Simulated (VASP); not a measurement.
# SrTe (Fm-3m) in VASP: notebook, part 2 of 2

VASP 6.6.1. Earlier steps stand in the parts before.

### Step 3. Electric field gradients, PBE (z stretched by -1 % at fixed volume, crystal datasets)

Contents of INCAR:

```
SYSTEM = SrTe
PREC = Accurate
ENCUT = 520
EDIFF = 1E-8
ISMEAR = -1
SIGMA = 0.01
LREAL = .False.
LASPH = .True.
NELM = 60
ALGO = Normal
ISIF = 2
LWAVE = .False.
LCHARG = .False.
GGA = PE
LEFG = .True.
NBANDS = 15
```

Contents of KPOINTS:

```
regular mesh
0
Gamma
  7 7 7
  0 0 0
```

Contents of POSCAR:

```
SrTe
1.0
    0.0000000000      3.3727413889      3.3222769573
    3.3727413889      0.0000000000      3.3222769573
    3.3727413889      3.3727413889      0.0000000000
Sr Te
1 1
Direct
    0.0000000000      0.0000000000      0.0000000000
    0.5000000000      0.5000000000      0.5000000000
```

Potentials or basis: VASP PAW PBE potentials, release 64 (Sr_sv, Te).

The run is started by

```
cat potpaw_PBE.64/Sr_sv/POTCAR potpaw_PBE.64/Te/POTCAR > POTCAR
mpirun -np 1 vasp_std > vasp.out
```

OUTCAR:

```text
SYSTEM = SrTe
   PREC = Accurate
   ENCUT = 520
   EDIFF = 1E-8
   ISMEAR = -1
   LREAL = .False.
   LASPH = .True.
   NELM = 60
   ISIF = 2
   GGA = PE

 ion  position               nearest neighbor table
   1  0.000  0.000  0.000-   2 3.32   2 3.32   2 3.37   2 3.37   2 3.37   2 3.37
   2  0.500  0.500  0.500-   1 3.32   1 3.32   1 3.37   1 3.37   1 3.37   1 3.37

  LATTYP: Found a body centered tetragonal cell.
 ALAT       =     4.7697766146
 C/A-ratio  =     1.3930534806

  Lattice vectors:

 A1 = (   0.0000000000,  -3.3727413889,  -3.3222769573)
 A2 = (   0.0000000000,   3.3727413889,  -3.3222769573)
 A3 = (   3.3727413889,   0.0000000000,   3.3222769573)

Analysis of symmetry for initial positions (statically):
=====================================================================
 Subroutine PRICEL returns:
 Original cell was already a primitive cell.

 Routine SETGRP: Setting up the symmetry group for a
 body centered tetragonal supercell.

 Subroutine GETGRP returns: Found 16 space group operations
 (whereof 16 operations were pure point group operations)
 out of a pool of 16 trial point group operations.

The static configuration has the point symmetry D_4h.

Analysis of symmetry for dynamics (positions and initial velocities):
=====================================================================
 Subroutine PRICEL returns:
 Original cell was already a primitive cell.

 Routine SETGRP: Setting up the symmetry group for a
 body centered tetragonal supercell.

 Subroutine GETGRP returns: Found 16 space group operations
 (whereof 16 operations were pure point group operations)
 out of a pool of 16 trial point group operations.

The dynamic configuration has the point symmetry D_4h.

 Subroutine INISYM returns: Found 16 space group operations
 (whereof 16 operations are pure point group operations),
 and found     1 'primitive' translations

----------------------------------------------------------------------------------------

                                     Primitive cell

  volume of cell :      75.5844

  direct lattice vectors                    reciprocal lattice vectors
     0.000000000  3.372741389  3.322276957    -0.148247358  0.148247358  0.150499193
     3.372741389  0.000000000  3.322276957     0.148247358 -0.148247358  0.150499193
     3.372741389  3.372741389  0.000000000     0.148247358  0.148247358 -0.150499193

  length of vectors
     4.734227356  4.734227356  4.769776615     0.258078603  0.258078603  0.258078603

  position of ions in fractional coordinates (direct lattice)
     0.000000000  0.000000000  0.000000000
     0.500000000  0.500000000  0.500000000

  ion indices of the primitive-cell ions
   primitive index   ion index
                 1           1
                 2           2

----------------------------------------------------------------------------------------

 KPOINTS: regular mesh

Automatic generation of k-mesh.
 Grid dimensions read from file:
[... 84 lines left out ...]
     AMIX     =   0.40;   BMIX     =  1.00
     AMIX_MAG =   1.60;   BMIX_MAG =  1.00
  volume/ion in A,a.u.               =      37.79       255.03
  Fermi-wavevector in a.u.,A,eV,Ry     =   0.975673  1.843754 12.951894  0.951937
  Thomas-Fermi vector in A             =   2.106231
   LORBIT       =      0    0 simple, 1 ext, 2 COOP (PROOUT), +10 PAW based schemes
   GGA     = PE    functional components
   LHFCALC =     F    Hartree Fock is set to
   AEXX    =    0.0000 exact exchange contribution
   IVDW    =     0    specifies the selected vdW correction
   LEPSILON=     F    determine dielectric tensor
   LRPA    =     F    only Hartree local field effects (RPA)
 non-spin polarized calculation
  energy-cutoff  :      520.00
  volume of cell :       75.58
 maximum number of plane-waves:      2053
   NGX = 17   NGY = 17   NGZ = 17

 number of electron      16.0000000 magnetization

 Free energy of the ion-electron system (eV)
  ---------------------------------------------------
  ext. energy  EPLUGINS =         0.00000000
  ---------------------------------------------------
  free energy    TOTEN  =        -8.26600778 eV

  energy without entropy =       -8.26600778  energy(sigma->0) =       -8.26600778

 E-fermi :   2.8834     XC(G=0):  -8.4248

 val. band max:        2.6997593747   @ k =   0.0000   0.0000   0.0000
 cond. band min:       4.4938103810   @ k =   0.4286   0.4286   0.0000
 fundamental gap:      1.7940510062
 Fermi energy:         2.8833518802

 k-point     1 :       0.0000    0.0000    0.0000
  band No.  band energies     occupation
      1     -32.0490      2.00000
      2     -14.0358      2.00000
      3     -14.0358      2.00000
      4     -14.0332      2.00000
      5      -7.2193      2.00000
      6       2.6856      2.00000
      7       2.6856      2.00000
      8       2.6998      2.00000
      9       5.4361      0.00000
     10       5.9488      0.00000
     11       5.9488      0.00000
     12       6.0470      0.00000
     13       6.5733      0.00000
     14       6.6438      0.00000
[... 401 lines left out ...]
      2     -14.1190      2.00000
      3     -14.0704      2.00000
      4     -14.0508      2.00000
      5      -6.6799      2.00000
      6       0.4569      2.00000
      7       1.3768      2.00000
      8       1.6286      2.00000
      9       6.2816      0.00000
     10       7.1921      0.00000
     11       7.6928      0.00000
     12       8.4061      0.00000
     13       8.6491      0.00000
     14       9.3039      0.00000
     15      10.5412      0.00000

 [... further k-points ...]

------------------------ aborting loop because EDIFF is reached ----------------------------------------

  FORCE on cell =-STRESS in cart. coord.  units (eV):
  Direction    XX          YY          ZZ          XY          YZ          ZX
  --------------------------------------------------------------------------------------
  -------------------------------------------------------------------------------------
  Total       -0.0602192     -0.0602192      0.4221671      0.0000000      0.0000000     -0.0000000
  in kB       -1.2764788     -1.2764788      8.9487639      0.0000000      0.0000000     -0.0000000
  external PRESSURE =       2.1319354 kB  Pullay stress =       0.0000000 kB

 VOLUME and BASIS-vectors are now :
 -----------------------------------------------------------------------------
  energy-cutoff  :      520.00
  volume of cell :       75.58
      direct lattice vectors                 reciprocal lattice vectors
     0.000000000  3.372741389  3.322276957    -0.148247358  0.148247358  0.150499193
     3.372741389  0.000000000  3.322276957     0.148247358 -0.148247358  0.150499193
     3.372741389  3.372741389  0.000000000     0.148247358  0.148247358 -0.150499193

 POSITION                                       TOTAL-FORCE (eV/Angst)
 -----------------------------------------------------------------------------------
      0.00000      0.00000      0.00000         0.000000      0.000000      0.000000
      3.37274      3.37274      3.32228         0.000000      0.000000     -0.000000
 -----------------------------------------------------------------------------------
    total drift:                                0.000000      0.000000      0.000000

  FREE ENERGIE OF THE ION-ELECTRON SYSTEM (eV)
  ---------------------------------------------------
  free  energy   TOTEN  =        -8.2660077802 eV

  energy  without entropy=       -8.2660077801  energy(sigma->0) =       -8.26600778

 Electric field gradients (V/A^2)
---------------------------------------------------------------------
 ion       V_xx      V_yy      V_zz      V_xy      V_xz      V_yz
---------------------------------------------------------------------
   1       4.507     4.507    -9.014    -0.000    -0.000    -0.000
   2       7.061     7.061   -14.123     0.000     0.000     0.000
---------------------------------------------------------------------

 Electric field gradients after diagonalization (V/A^2)
 (convention: |V_zz| > |V_xx| > |V_yy|)
----------------------------------------------------------------------
 ion       V_xx      V_yy      V_zz     asymmetry (V_yy - V_xx)/ V_zz
----------------------------------------------------------------------
   1       4.507     4.507    -9.014       0.000
   2       7.061     7.061   -14.123       0.000
----------------------------------------------------------------------

           NMR quadrupolar parameters

 Cq : quadrupolar parameter    Cq=e*Q*V_zz/h
 eta: asymmetry parameters     (V_yy - V_xx)/ V_zz
 Q  : nuclear electric quadrupole moment in mb (millibarn)
----------------------------------------------------------------------
 ion       Cq(MHz)       eta       Q (mb)
----------------------------------------------------------------------
   1      -0.022       0.000       1.000
   2      -0.034       0.000       1.000
----------------------------------------------------------------------
```

OSZICAR:

```text
N       E                     dE             d eps       ncg     rms          rms(c)
DAV:   1     0.645049134845E+02    0.64505E+02   -0.67476E+03  1200   0.917E+02
DAV:   2    -0.444458019257E+01   -0.68949E+02   -0.64397E+02  1606   0.174E+02
DAV:   3    -0.823615631155E+01   -0.37916E+01   -0.37722E+01  1827   0.348E+01
DAV:   4    -0.836014897965E+01   -0.12399E+00   -0.12395E+00  1595   0.588E+00
DAV:   5    -0.836156329164E+01   -0.14143E-02   -0.14142E-02  1766   0.687E-01    0.144E+01
DAV:   6    -0.826085272578E+01    0.10071E+00   -0.13597E-01  1424   0.211E+00    0.859E+00
DAV:   7    -0.826537528165E+01   -0.45226E-02   -0.16956E-01  1543   0.257E+00    0.110E+00
DAV:   8    -0.826562337810E+01   -0.24810E-03   -0.22249E-02  1263   0.717E-01    0.397E-01
DAV:   9    -0.826574930634E+01   -0.12593E-03   -0.93751E-04  1620   0.218E-01    0.202E-01
DAV:  10    -0.826599024439E+01   -0.24094E-03   -0.18992E-04  1298   0.811E-02    0.497E-02
DAV:  11    -0.826600382338E+01   -0.13579E-04   -0.11700E-05  1663   0.177E-02    0.451E-02
DAV:  12    -0.826600723133E+01   -0.34080E-05   -0.12422E-05  1424   0.168E-02    0.292E-02
DAV:  13    -0.826600771076E+01   -0.47943E-06   -0.40179E-07  1536   0.386E-03    0.839E-03
DAV:  14    -0.826600782415E+01   -0.11339E-06   -0.84380E-08  1515   0.139E-03    0.841E-04
DAV:  15    -0.826600778126E+01    0.42886E-07   -0.15543E-08  1437   0.677E-04    0.359E-04
DAV:  16    -0.826600778016E+01    0.10998E-08   -0.24413E-09   950   0.272E-04
   1 F= -.82660078E+01 E0= -.82660078E+01  d E =-.182726E-10
```

stdout:

```text
POSCAR found type information on POSCAR SrTe
 POSCAR found :  2 types and       2 ions
 scaLAPACK will be used
 LDA part: xc-table for (Slater+PW92), standard interpolation
 POSCAR, INCAR and KPOINTS ok, starting setup
 FFT: planning ... GRIDC
 FFT: planning ... GRID_SOFT
 FFT: planning ... GRID
 WAVECAR not read
 entering main loop
ion   1

ion   2
```

It took 30 s on 1 thread of Intel Xeon Platinum 8488C (Sapphire Rapids), shared host; peak memory 0.22 GiB.

Results:

```
Free energy            : -8.2660 eV
Pressure               : 0.2 GPa
Band gap on the k mesh : 1.79 eV, indirect (least direct gap 2.49 eV)
```

Levels at points of the mesh, in eV from the valence-band top:
| k point | band 6 | band 7 | band 8 | band 9 | band 10 | band 11 |
| --- | --- | --- | --- | --- | --- | --- |
| (0.00, 0.00, 0.00) | -0.01 | -0.01 | 0.00 | 2.74 | 3.25 | 3.25 |

Electric field gradients, principal values (V/Å²):
| atom | Vxx | Vyy | Vzz |
| --- | --- | --- | --- |
| 1 Sr | 4.507 | 4.507 | -9.014 |
| 2 Te | 7.061 | 7.061 | -14.123 |

Caveat: spin-orbit coupling is left out, which moves the levels of the heavy elements; an odd mesh through Γ misses points on the zone boundary, where band edges often lie.
